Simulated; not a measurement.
# LiPb: pressure against volume, part 2 of 2

How stiff is LiPb, and at what volume does the pressure vanish? The cell is scaled evenly, atoms carried along, and solved with LAPW, PAW and all-electron datasets made for the crystal.

DFT r²SCAN; a Materials Project cell. «Crystal datasets» are all-electron PAW datasets made for this crystal.

## Step 7: Volume × 1.025, LAPW

The input, input.yaml:

```yaml
crystal:
  lattice:
    - [3.5554049644, 0.0, 0.0]
    - [0.0, 3.5554049644, 0.0]
    - [0.0, 0.0, 3.5554049644]
  atoms:
    - { symbol: Li, position: [0.0, 0.0, 0.0] }
    - { symbol: Pb, position: [0.5, 0.5, 0.5] }
kpoints:
  mp_grid: { grid: [12, 12, 12] }
scf:
  occupations: { method: fermi_dirac, width: 0.05 }
hamiltonian:
  xc: r2scan
  pseudopotentials: { kind: all_electron, lapw: { basis_error: 0.00025 } }
output:
  forces: true
  stress: true
  eigenvalues: true
```

Launch:

```
$ dft run input.yaml --threads 1 --pin off --max-ram 2048MiB --backend cpu --events-out ev --progress --plain --runs-dir out
```

What it wrote, cut to the lines that bear on the results:

```text
LAPW: plane waves up to 6.736 Å⁻¹, error target 2.5e-4 eV per atom; small_component_spin mean_spin; Li in spheres of 1.301 Å, 3 of its electrons in bands, Dirac shells []; Pb in spheres of 1.778 Å, 36 of its electrons in bands, Dirac shells []
[...]
Pseudopotentials: kind: all_electron
Pseudopotential: Li, LAPW, valence charge 3, Koelling and Harmon's equation, gaussian nucleus
Pseudopotential: Pb, LAPW, valence charge 36, Koelling and Harmon's equation, gaussian nucleus
Functional definition: r2SCAN
[...]
Crystal: 2 atoms, lattice volume = 44.944 Å³
Basis set: ecut = 172.8963828930778 eV, 251 PW (Γ), exchange–correlation at level 3
Bands: 24, of which v1, the nominal top of the filled ones, is band 20 counted from 1 (19 counted from 0)
Symmetry: 48 space group operations
Space group: Pm-3m (ITA 221), of the structure as read, at distance tolerance 3.6e-5 Å
k-points: 84 of 1728
[...]
the basis was enlarged: its passes take 2.2 MiB over the memory plan, 1 of 1 planned eigensolver slots
[...]
SCF iter   9: F=-568340.052924 eV  HF=-568340.052924 eV  |F-HF|=1.14e-8  |Δ(HF+E_count)|=   6.71e-8  Δρ=4.39e-6  dr2=8.90e-9  dr2_τ=6.71e-8  ethr=2.67e-10  ⟨swp⟩=2.9  Hψ=6011  notcnv=0
[...]
SCF converged after 9 iterations
Free energy (F): -568340.052924 eV
[...]
E sigma→0 (E₀):  -568340.049988 eV
Entropy (-TS):   -0.005872 eV (-2.936 meV/atom)
Fermi energy:    11.202832 eV
[...]
--- Forces (eV/Å), atoms counted from 1 ---
  atom   1  Li    -0.00000000     0.00000000     0.00000000
  atom   2  Pb     0.00000000    -0.00000000     0.00000000
[...]
--- Stress (GPa, compression-positive) ---
       -0.300461       0.000000       0.000000
        0.000000      -0.300461       0.000000
        0.000000       0.000000      -0.300461
  P = ⅓ Tr σ = -0.3005 GPa (-3.005 kbar)
--- Band table (eV; the first three rows and the last of 84) ---
[... band rows left out ...]
[...]
```

It took 16 s on 1 thread of Arm Neoverse V2, shared host; peak memory 0.45 GiB.

Result: pressure -0.30 GPa; no gap.

## Step 8: Volume × 1.025, PAW

input.yaml: that of step 7 with these lines changed.

```diff
@@ -14,3 +14,3 @@
   xc: r2scan
-  pseudopotentials: { kind: all_electron, lapw: { basis_error: 0.00025 } }
+  pseudopotentials: { kind: paw }
 output:
@@ -19 +19,6 @@
   eigenvalues: true
+  efg: { contact_densities: true }
+  write_density: true
+  write_potential: true
+  elf: true
+  volumetric_format: npy
```

Launch:

```
$ dft run input.yaml --threads 1 --pin off --max-ram 2048MiB --backend cpu --events-out ev --progress --plain --runs-dir out
```

What it wrote, cut to the lines that bear on the results:

```text
Pb: output.efg is read without spin–orbit coupling, which moves field gradients at and beside such atoms by some per cent and up to a factor of two; PAW files take it under magnetization.noncollinear and magnetization.spin_orbit
[...]
[... 4 set-up lines as earlier in the session ...]
[...]
Crystal: 2 atoms, lattice volume = 44.944 Å³
Basis set: ecut = 500 eV, 1189 PW (Γ), exchange–correlation on 108×108×108 points (64 copies of the dense FFT grid, shifted against one another)
Bands: 13, of which v1, the nominal top of the filled ones, is band 9 counted from 1 (8 counted from 0)
[... 2 set-up lines as earlier in the session ...]
k-points: 84 of 1728
[...]
--- Forces (eV/Å), atoms counted from 1 ---
  atom   1  Li    -0.00000000     0.00000000    -0.00000000
  atom   2  Pb     0.00000000     0.00000000     0.00000000
[...]
--- Stress (GPa, compression-positive) ---
       -0.308626       0.000000       0.000000
       -0.000000      -0.308626       0.000000
        0.000000       0.000000      -0.308626
  P = ⅓ Tr σ = -0.3086 GPa (-3.086 kbar)
--- PAW observables at the nuclei: V_zz in 10²¹ V/m², potentials from the cell's mean, atoms counted from 1 ---
  atom   1  Li V_zz =    +0.000000   η = 0.0000   by run symmetry: forbidden
            electrostatic potential = -171.555485 V   contact ρ = 94.046263 e/Å³
  atom   2  Pb V_zz =    +0.000000   η = 0.0000   by run symmetry: forbidden
            electrostatic potential = -17478.496270 V   contact ρ = 16525223.219797 e/Å³
--- Band table (eV; the first three rows and the last of 84) ---
  k-point 0: bands = ["-40.3704", "-9.4928", "-9.4928", "-9.2387", "-9.2387", "-9.2387", "-2.9684", "10.4572", "10.4572", "10.4572", "14.1016", "14.7819", "14.7819"]
[...]
```

It took 9.6 s on 1 thread of Arm Neoverse V2, shared host; peak memory 0.46 GiB.

Read from it: pressure -0.31 GPa; no gap.

## Step 9: Volume × 1.05, LAPW

The input, input.yaml:

```yaml
crystal:
  lattice:
    - [3.5840788234, 0.0, 0.0]
    - [0.0, 3.5840788234, 0.0]
    - [0.0, 0.0, 3.5840788234]
  atoms:
    - { symbol: Li, position: [0.0, 0.0, 0.0] }
    - { symbol: Pb, position: [0.5, 0.5, 0.5] }
kpoints:
  mp_grid: { grid: [12, 12, 12] }
scf:
  occupations: { method: fermi_dirac, width: 0.05 }
hamiltonian:
  xc: r2scan
  pseudopotentials: { kind: all_electron, lapw: { basis_error: 0.00025 } }
output:
  forces: true
  stress: true
  eigenvalues: true
```

Launch:

```
$ dft run input.yaml --threads 1 --pin off --max-ram 2048MiB --backend cpu --events-out ev --progress --plain --runs-dir out
```

What it wrote, cut to the lines that bear on the results:

```text
LAPW: plane waves up to 6.668 Å⁻¹, error target 2.5e-4 eV per atom; small_component_spin mean_spin; Li in spheres of 1.312 Å, 3 of its electrons in bands, Dirac shells []; Pb in spheres of 1.792 Å, 36 of its electrons in bands, Dirac shells []
[...]
[... 4 set-up lines as earlier in the session ...]
[...]
Crystal: 2 atoms, lattice volume = 46.040 Å³
Basis set: ecut = 169.40785027105952 eV, 251 PW (Γ), exchange–correlation at level 3
Bands: 24, of which v1, the nominal top of the filled ones, is band 20 counted from 1 (19 counted from 0)
[... 2 set-up lines as earlier in the session ...]
k-points: 84 of 1728
[...]
the basis was enlarged: its passes take 2.1 MiB over the memory plan, 1 of 1 planned eigensolver slots
[...]
SCF iter   9: F=-568340.048149 eV  HF=-568340.048149 eV  |F-HF|=1.28e-8  |Δ(HF+E_count)|=   8.89e-8  Δρ=4.44e-6  dr2=9.47e-9  dr2_τ=6.91e-8  ethr=2.87e-10  ⟨swp⟩=2.9  Hψ=6013  notcnv=0
[...]
SCF converged after 9 iterations
Free energy (F): -568340.048149 eV
[...]
E sigma→0 (E₀):  -568340.045134 eV
Entropy (-TS):   -0.006029 eV (-3.015 meV/atom)
Fermi energy:    10.844465 eV
[...]
--- Forces (eV/Å), atoms counted from 1 ---
  atom   1  Li    -0.00000000    -0.00000000    -0.00000000
  atom   2  Pb     0.00000000     0.00000000     0.00000000
[...]
--- Stress (GPa, compression-positive) ---
       -1.080233       0.000000       0.000000
        0.000000      -1.080233       0.000000
        0.000000       0.000000      -1.080233
  P = ⅓ Tr σ = -1.0802 GPa (-10.802 kbar)
--- Band table (eV; the first three rows and the last of 84) ---
[... band rows left out ...]
[...]
```

It took 16 s on 1 thread of Arm Neoverse V2, shared host; peak memory 0.45 GiB.

This run gives: pressure -1.08 GPa; no gap.

## Step 10: Volume × 1.05, PAW

input.yaml: that of step 9 with these lines changed.

```diff
@@ -14,3 +14,3 @@
   xc: r2scan
-  pseudopotentials: { kind: all_electron, lapw: { basis_error: 0.00025 } }
+  pseudopotentials: { kind: paw }
 output:
@@ -19 +19,6 @@
   eigenvalues: true
+  efg: { contact_densities: true }
+  write_density: true
+  write_potential: true
+  elf: true
+  volumetric_format: npy
```

Launch:

```
$ dft run input.yaml --threads 1 --pin off --max-ram 2048MiB --backend cpu --events-out ev --progress --plain --runs-dir out
```

What it wrote, cut to the lines that bear on the results:

```text
Pb: output.efg is read without spin–orbit coupling, which moves field gradients at and beside such atoms by some per cent and up to a factor of two; PAW files take it under magnetization.noncollinear and magnetization.spin_orbit
[...]
[... 4 set-up lines as earlier in the session ...]
[...]
Crystal: 2 atoms, lattice volume = 46.040 Å³
Basis set: ecut = 500 eV, 1189 PW (Γ), exchange–correlation on 108×108×108 points (64 copies of the dense FFT grid, shifted against one another)
Bands: 13, of which v1, the nominal top of the filled ones, is band 9 counted from 1 (8 counted from 0)
[... 2 set-up lines as earlier in the session ...]
k-points: 84 of 1728
[...]
--- Forces (eV/Å), atoms counted from 1 ---
  atom   1  Li    -0.00000000    -0.00000000    -0.00000000
  atom   2  Pb     0.00000000     0.00000000     0.00000000
[...]
--- Stress (GPa, compression-positive) ---
       -1.087442      -0.000000       0.000000
       -0.000000      -1.087442       0.000000
        0.000000       0.000000      -1.087442
  P = ⅓ Tr σ = -1.0874 GPa (-10.874 kbar)
--- PAW observables at the nuclei: V_zz in 10²¹ V/m², potentials from the cell's mean, atoms counted from 1 ---
  atom   1  Li V_zz =    -0.000000   η = 0.0000   by run symmetry: forbidden
            electrostatic potential = -171.180616 V   contact ρ = 94.036579 e/Å³
  atom   2  Pb V_zz =    +0.000000   η = 0.0000   by run symmetry: forbidden
            electrostatic potential = -17478.148105 V   contact ρ = 16525227.359566 e/Å³
--- Band table (eV; the first three rows and the last of 84) ---
  k-point 0: bands = ["-40.6603", "-9.7417", "-9.7417", "-9.5067", "-9.5067", "-9.5067", "-3.1181", "10.1505", "10.1505", "10.1505", "13.6010", "14.4403", "14.4403"]
[...]
```

It took 10 s on 1 thread of Arm Neoverse V2, shared host; peak memory 0.46 GiB.

Read from it: pressure -1.09 GPa; no gap.

## Step 11: Volume × 1.05, crystal datasets

input.yaml: that of step 10 with these lines changed.

```diff
@@ -14,3 +14,3 @@
   xc: r2scan
-  pseudopotentials: { kind: paw }
+  pseudopotentials: { kind: all_electron, datasets: crystal }
 output:
@@ -20,5 +20 @@
   efg: { contact_densities: true }
-  write_density: true
-  write_potential: true
-  elf: true
-  volumetric_format: npy
```

Launch:

```
$ dft run input.yaml --threads 1 --pin off --max-ram 2048MiB --backend cpu --events-out ev --progress --plain --runs-dir out
```

What it wrote, cut to the lines that bear on the results:

```text
[...]
band count auto-derived: 14 (N_el = 15.0; filled up to band 8; 12 by the electrons, moments and atoms)
Pb: output.efg is read without spin–orbit coupling, which moves field gradients at and beside such atoms by some per cent and up to a factor of two; PAW files take it under magnetization.noncollinear and magnetization.spin_orbit
[...]
[... 4 set-up lines as earlier in the session ...]
[...]
Crystal: 2 atoms, lattice volume = 46.040 Å³
Basis set: ecut = 260 eV, 461 PW (Γ), exchange–correlation on 75×75×75 points (27 copies of the dense FFT grid, shifted against one another)
[...]
--- Forces (eV/Å), atoms counted from 1 ---
  atom   1  Li    -0.00000000     0.00000000    -0.00000000
  atom   2  Pb     0.00000000     0.00000000     0.00000000
[...]
--- Stress (GPa, compression-positive) ---
       -1.078254       0.000000       0.000000
        0.000000      -1.078254       0.000000
        0.000000       0.000000      -1.078254
  P = ⅓ Tr σ = -1.0783 GPa (-10.783 kbar)
--- PAW observables at the nuclei: V_zz in 10²¹ V/m², potentials from the cell's mean, atoms counted from 1 ---
  atom   1  Li V_zz =    +0.000000   η = 0.0000   by run symmetry: forbidden
            electrostatic potential = -171.005555 V   contact ρ = 94.039280 e/Å³
  atom   2  Pb V_zz =    -0.000000   η = 0.0000   by run symmetry: forbidden
            electrostatic potential = -17477.280810 V   contact ρ = 16485684.655973 e/Å³
--- Band table (eV; the first three rows and the last of 84) ---
  k-point 0: bands = ["-6.6855", "-6.6855", "-6.4504", "-6.4504", "-6.4504", "-0.0612", "13.2050", "13.2050", "13.2050", "16.6521", "17.4925", "17.4925"]
[...]
```

Run time: 12 s. Hardware: 1 thread of Arm Neoverse V2, shared host; peak memory 0.52 GiB.

In short: pressure -1.08 GPa; no gap.

## Step 12: All volumes together

The rows at scale 1 come from earlier runs of the unscaled cell with the same settings.

| method | volume (Å³/atom) | F above the lowest (meV/atom) | pressure (GPa) |
| --- | --- | --- | --- |
| LAPW | 20.827 | 11.6 | 2.76 |
| LAPW | 21.376 | 4.2 | 1.60 |
| LAPW | 21.924 | 0.5 | 0.59 |
| LAPW | 22.472 | 0.0 | -0.30 |
| LAPW | 23.020 | 2.4 | -1.08 |
| PAW | 20.827 | 11.5 | 2.75 |
| PAW | 21.376 | 4.1 | 1.59 |
| PAW | 21.924 | 0.4 | 0.58 |
| PAW | 22.472 | 0.0 | -0.31 |
| PAW | 23.020 | 2.4 | -1.09 |
| crystal datasets | 20.827 | – | 2.76 |
| crystal datasets | 21.924 | – | 0.59 |
| crystal datasets | 23.020 | – | -1.08 |

## Step 13: Results

What follows sums up all 2 parts.

| quantity | value |
| --- | --- |
| equilibrium volume (LAPW) | 22.279 Å³/atom |
| bulk modulus (LAPW) | 35 GPa |
| its pressure derivative (LAPW) | 4.3 |
| equilibrium volume (PAW) | 22.274 Å³/atom |
| bulk modulus (PAW) | 35 GPa |
| its pressure derivative (PAW) | 4.3 |

What this shows: By LAPW, the pressure vanishes at 22.28 Å³/atom (+1.6 % from the starting cell) and the bulk modulus there is 35 GPa (Birch-Murnaghan, third order). PAW's volume lies -0.02 % and its modulus less than 0.1 % from LAPW's. No thermal or zero-point expansion is included. Spin-orbit coupling is left out, though the cell holds Pb; in elements this heavy it can shift bands and gaps by tenths of an eV.
